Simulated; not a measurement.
SiRu: distorted cells

All numbers below come from an electronic-structure code, DFT PBEsol, scalar-relativistic, plane waves, PAW.

Cutoff 420 eV; k points 14×14×14 on the computed 2-atom cell (Γ-centred); Gaussian smearing, width 0.10 eV; no spin polarisation.

Reference cell:

```
Si Ru
1.0
     2.91612    0.00000    0.00000
     0.00000    2.91612    0.00000
     0.00000    0.00000    2.91612
Si Ru
1 1
Cartesian
  1.4581 1.4581 1.4581
  0.0000 0.0000 0.0000
```

Each variant moves atoms of this cell by the vectors given, if any (Å), and then applies a symmetric strain (tensor components, Cartesian axes). The reference cell isn't relaxed at this level. Energies are per atom at zero smearing, counted from the lowest variant. Pressure is positive in compression.

1. strain (xx yy zz yz xz xy, %) 2.63 2.63 2.63 0.00 0.00 0.00
2. strain (xx yy zz yz xz xy, %) 0.96 0.96 0.96 0.00 0.00 0.00
3. strain (xx yy zz yz xz xy, %) 3.54 3.54 3.54 0.00 0.00 0.00
4. strain (xx yy zz yz xz xy, %) -3.86 -3.86 -3.86 0.00 0.00 0.00
5. strain (xx yy zz yz xz xy, %) 2.95 2.95 2.95 0.00 0.00 0.00

Q: Order the variants by energy, lowest first.

A: 2 (0.0 meV/atom), 1 (58.0 meV/atom), 5 (73.4 meV/atom), 3 (105.7 meV/atom), 4 (132.7 meV/atom).

Q: Order them by pressure, highest first.

A: 4 (39.99 GPa), 2 (-9.02 GPa), 1 (-19.13 GPa), 5 (-20.73 GPa), 3 (-23.50 GPa).

Cost: 5 timed runs behind this (PBEsol single point; inputs of 2 atoms) took 6.3 to 12 s of wall time each (median 9.6 s), on one thread (processor not recorded). Launch command: `dft run input.yaml --threads 1 --pin off --max-ram 1331MiB --backend cpu --events-out ev --progress --plain --runs-dir out`. The program was a development build.
